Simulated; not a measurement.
## From the elastic tensor of ScAs at 5 GPa (stress–strain coefficients) to moduli and sound speeds

All numbers below come from an electronic-structure code, DFT LDA, scalar-relativistic, plane waves, PAW. Settings: 420 eV plane-wave cutoff, Γ-centred 14×14×14 mesh, Fermi-Dirac smearing of 0.15 eV. No spin polarisation.

The structure is cubic, space group Fm-3m (No. 225). Conventional cell: a = 5.272 Å, b = 5.272 Å, c = 5.272 Å, α = 90.00°, β = 90.00°, γ = 90.00°. Sc (site symmetry m-3m) has 6 As at 2.64 Å as nearest neighbours. As (site symmetry m-3m) is surrounded by 6 Sc at 2.64 Å.

In a metal, frequencies and elastic constants depend on the k mesh and the smearing, soft modes and shear constants most. Other phases may be more stable at this pressure.

Relaxed-ion constants (GPa, on the Cartesian axes of the calculation):
C11 = 279.1, C12 = 37.8, C13 = 37.8, C22 = 279.1, C23 = 37.8, C33 = 279.1, C44 = 42.3, C55 = 42.3, C66 = 42.3 GPa; the others vanish.

Density 5.433 g/cm³; 2 atoms in 36.64 Å³.

The values that follow are for a polycrystal of randomly turned grains, by Hill's mean where one number stands. In a crystal this anisotropic the Voigt and Reuss bounds lie far apart, so Hill's mean and the sound speeds and Debye temperature from it are rough.

| Item | Value |
| --- | --- |
| Bulk modulus, Voigt / Reuss / Hill | 118.2 / 118.2 / 118.2 GPa |
| Shear modulus, Voigt / Reuss / Hill | 73.7 / 57.2 / 65.4 GPa |
| Young's modulus | 166 GPa |
| Poisson ratio | 0.266 |
| Pugh ratio B/G | 1.81 |
| Universal anisotropy index | 1.44 |
| Longitudinal and transverse sound speeds | 6149 and 3470 m/s |
| Debye temperature from the mean sound speed | 436 K |

The LDA elastic-constant run behind this (2 atoms in its input) needed 3.3 min of wall time on one thread (processor not recorded). Command: `dft run input.yaml --threads 1 --pin off --max-ram 1228MiB --backend cpu --events-out ev --progress --plain --runs-dir out`. The program was a development build.
